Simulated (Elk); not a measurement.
## SiTe2: optical spectrum with r2SCAN

Crystal: SiTe2.

```
Te Si
1.0
     3.80047    0.00000    0.00000
    -1.90024    3.29130    0.00000
     0.00000    0.00000    7.07909
Te Si
2 1
Direct
  0.66667 0.33333 0.22659
  0.33333 0.66667 0.77341
  0.00000 0.00000 0.00000
```

The cell comes from a database or a generator and needn't be the stable form of this composition.

```
Program                                   : Elk 11.2.3 (patched build)
Task                                      : optical spectrum
Functional                                : r2SCAN
Potentials or basis                       : APW+lo light
rgkmax                                    : 7
k mesh                                    : 5 × 5 × 3
Occupations                               : square, width 0.27 eV
Spin                                      : no spin polarisation
Local orbitals added to the species files : ["Si d"]
tasks                                     : [0, 120, 121]
Muffin-tin radii                          : Te 2.6, Si 2.2 bohr
gmaxvr                                    : 12
lmaxo                                     : 7
nempty                                    : 20
epsengy                                   : 1e-05
maxscl                                    : 80
nrmtscf                                   : 1
esccut                                    : -0.8
metagga                                   : yes
wplot                                     : 120,100,0,0,0.6
optcomp                                   : [[1, 1], [2, 2], [3, 3]]
```

```
Band gap on the k mesh : none (metal or under the smearing width)
```

Levels at points of the mesh, in eV from the Fermi level:
```
           k point  band 15  band 16  band 17  band 18  band 19  band 20  band 21  band 22
(0.00, 0.00, 0.00)    -0.72    -0.72    -0.08    -0.08     1.04     3.31     3.41     3.41
```

Dielectric function (mean over the directions given):
```
energy (eV)  real part  imaginary part
       0.27      18.78            1.98
       0.68      15.99            7.35
       1.09      13.30            4.88
       1.50      14.78            5.85
       1.90      13.01            9.46
       2.31      11.71            9.84
       2.72      11.29            9.27
       3.13      13.00           14.51
       3.54       4.91           17.47
       3.95       0.02           15.99
       4.35      -1.79           10.71
       4.76      -1.42           10.64
       5.17      -2.89            8.86
       5.58      -2.89            5.90
       5.99      -1.32            6.33
       6.39      -2.11            5.65
       6.80      -2.27            5.69
       7.21      -2.77            4.74
       7.62      -3.19            3.82
       8.03      -2.84            2.87
       8.44      -2.33            2.29
       8.84      -2.02            2.00
       9.25      -1.80            1.64
       9.66      -1.30            1.49
      10.07      -1.26            1.55
      10.48      -1.22            1.42
      10.88      -1.05            1.19
      11.29      -1.04            1.27
      11.70      -1.08            0.97
      12.11      -0.94            0.78
      12.52      -0.81            0.54
      12.93      -0.54            0.49
      13.33      -0.44            0.50
      13.74      -0.35            0.46
      14.15      -0.27            0.44
      14.56      -0.21            0.37
      14.97      -0.10            0.35
      15.37      -0.04            0.37
      15.78      -0.02            0.37
      16.19       0.03            0.35
```

Run time: 3.8 min on 4 threads of Arm Neoverse N1, with other jobs on the host, peak memory 0.35 GiB.

Caveat: the k mesh is coarse (spacing up to 0.38 Å⁻¹), so the values aren't converged; this program builds an approximate local potential for meta-GGAs, so gaps lie well below those of generalised Kohn-Sham codes, and volumes and moduli can be off by 1 to 2 % and 10 %; the basis isn't converged for spectra; the basis is light, so values aren't converged; spectra need much finer meshes, so this one isn't converged; independent-particle spectra lack excitons; the intraband (Drude) part of a metal's response may be missing; some core charge leaks from the spheres. Spin-orbit coupling is left out, which matters for the levels of Te.
